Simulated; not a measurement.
# Donors, acceptors and traps in BeS (F-43m)

Plane-wave DFT, PBE, scalar-relativistic PAW potentials, cutoff 420 eV, no spin-orbit coupling; collinear spin where a cell may carry moments. Host BeS (F-43m), Kohn–Sham gap 3.15 eV. Supercells of the given numbers of host atoms, atoms relaxed at the host's cell, one site and start each; cells this small leave errors of tenths of an eV. Charged cells carry image-charge and alignment terms; levels count from the valence band top.

| defect | host atoms | levels between neighbouring charges (eV) |
| --- | --- | --- |
| Ba on a Be site (a) | 32 | (+1/0) under the valence top, (0/-1) over the conduction bottom |
| Cu on a Be site (a) | 32 | (+1/0) under the valence top, (0/-1) 0.74 |
| O on a S site (c) | 32 | (+1/0) under the valence top, (0/-1) over the conduction bottom |
| Te on a S site (c) | 32 | (+1/0) under the valence top, (0/-1) over the conduction bottom |
| Be vacancy (site a) | 32 | (+1/0) under the valence top, (0/-1) 0.46, (-1/-2) 1.06 |

**Question.** Which charge does each defect take with the Fermi level 0.1 eV inside either band edge, and what does it do to the carriers?

**Answer.** A charge q is lowest where E(q) + qE_F is least, so a level marks the Fermi energy at which two charges cost the same; where a level to a lower charge lies under the one before it, the charge between is skipped.
- Ba on a Be site (a): 0 near the valence top, 0 near the conduction bottom; neutral across this gap.
- Cu on a Be site (a): 0 near the valence top, -1 near the conduction bottom; deep acceptor (partly filled band).
- O on a S site (c): 0 near the valence top, 0 near the conduction bottom; neutral across this gap.
- Te on a S site (c): 0 near the valence top, 0 near the conduction bottom; neutral across this gap.
- Be vacancy (site a): 0 near the valence top, -2 near the conduction bottom; deep acceptor (partly filled band).

Where marked, a charge state leaves a partly filled band, of the host or of a defect level that is degenerate or spread by the small cell, so the level is doubtful. Only the charges computed compete, so others of either sign may be missing and a defect may be amphoteric. A level outside the gap means that the carrier costs less in a host band than on the defect. Shallow levels can't be resolved in cells this small, and a functional that widens the gap moves the band edges away from deep levels, so a level near an edge here may be deep in the real crystal.

Spin-orbit coupling, left out, matters for the members with heavy elements.

Cost: about 39 core-minutes for the runs cited, on Arm Neoverse V1 (shared hosts).